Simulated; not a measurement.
TiCd, DFT, PBEsol, PAW with the program's default frozen-core files, scalar-relativistic, run on 1 thread of Arm Neoverse V1 on a shared host.

The geometry is COD entry 1525204, unchecked; take it as a test cell. The listed cell was then made from it by scaling, straining or moving an atom.

Command: `dft run input.yaml --threads 1 --pin off --max-ram 4096MiB --backend cpu --events-out ev --progress --plain --runs-dir out`

```yaml
crystal:
  lattice:
    - [2.904, 0.02904, 0.02904]
    - [0.02904, 2.904, 0.02904]
    - [0.08954, 0.08954, 8.954]
  atoms:
    - { symbol: Ti, position: [0.0, 0.5, 0.608] }
    - { symbol: Ti, position: [0.5, 0.0, 0.392] }
    - { symbol: Cd, position: [0.0, 0.5, 0.13] }
    - { symbol: Cd, position: [0.5, 0.0, 0.87] }
kpoints:
  mp_grid: { grid: [11, 11, 4] }
scf:
  occupations: { method: fermi_dirac, width: 0.08 }
hamiltonian:
  xc: pbesol
  pseudopotentials: { kind: paw }
output:
  forces: true
  stress: true
  eigenvalues: true
  efg: { contact_densities: true }
  write_density: true
  write_potential: true
  elf: true
  volumetric_format: npy
```

(1) How large is the problem that the program sets up?

(2) Estimate the wall time and the peak memory.

(3) And the same cell and mesh by all-electron PAW (datasets made for this crystal), asked for forces, stress, eigenvalues, efg, on the same hardware?

Results:

(1) 138 irreducible k-points, 1459 plane waves at Γ, 39 bands.

(2) 24 s of wall time for 7 SCF iterations, with a peak of 0.57 GiB. Times on shared machines scatter by tens of per cent.

(3) 37 s, peak memory 0.92 GiB.
